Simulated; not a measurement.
# A point defect in SiO$_{2}$

Theory: DFT PBE, scalar-relativistic, plane waves, PAW. Settings: 420 eV cutoff, 2×2×2 k-mesh, shifted by half a step, Gaussian smearing of 0.01 eV, collinear spin in charge -1 alone.

Host crystal, relaxed:

```
Si O
1.0
     5.02004    0.00000    0.00000
    -2.51002    4.34748    0.00000
     0.00000    0.00000    5.50947
Si O
3 6
Direct
  0.52347 0.52347 0.00000
  0.00000 0.47653 0.66667
  0.47653 0.00000 0.33333
  0.25576 0.41446 0.79457
  0.58554 0.84130 0.12791
  0.15870 0.74424 0.46124
  0.41446 0.25576 0.20543
  0.74424 0.15870 0.53876
  0.84130 0.58554 0.87209
```

Supercell of 27 atoms, rows in host cell vectors: 1 1 -1; 0 -1 -1; -1 0 -1. Atoms relax at the host's cell from a start displaced at random by 0.06 Å near the defect, so other minima may exist. The cell is small, so energies carry finite-size errors of tenths of an eV. The host's Kohn–Sham gap is 5.68 eV. Atoms are taken from and returned to the elements' standard states.

The defect is an interstitial at (0.000, 0.875, 0.167) of the host cell.

| charge | E_f at the valence band top (eV) | moment (μB) | largest move (Å) | atoms near the site |
| --- | --- | --- | --- | --- |
| 0 | 2.20 | 0.00 | 1.33 | 1 O at 1.46 Å, 1 Si at 1.67 Å, 1 O at 2.52 Å, 1 Si at 2.64 Å, 1 O at 2.65 Å, 1 O at 2.78 Å |

(1) Which element is it? Judge by the nearest distance in charge 0 and covalent radii.
A. Tl
B. Cr
C. Rb
D. O
E. Ba

Results:

(1) D. The nearest neighbour is O at 1.46 Å, and the summed covalent radii with O are 2.81 Å for Ba, 2.05 Å for Cr, 1.32 Å for O, 2.86 Å for Rb, 2.11 Å for Tl, so O fits best. Bonds can miss such sums by a tenth of an ångström or more.

Run times: 6 of the runs behind this (inputs of 2 to 28 atoms) took 1.4 to 49 s of wall time each (median 30 s), on 1 to 4 threads of AMD EPYC 9R45 (Zen 5) or Intel Xeon Platinum 8259CL (Skylake/Cascade Lake), where recorded. Among them: PBE single point (27 atoms), 3.3 s on 4 threads; PBE relaxation (3 runs, 28 atoms), 27 to 49 s each on 4 threads. Each time covers all that its run computed. Some machines were shared, and the program was a development build.
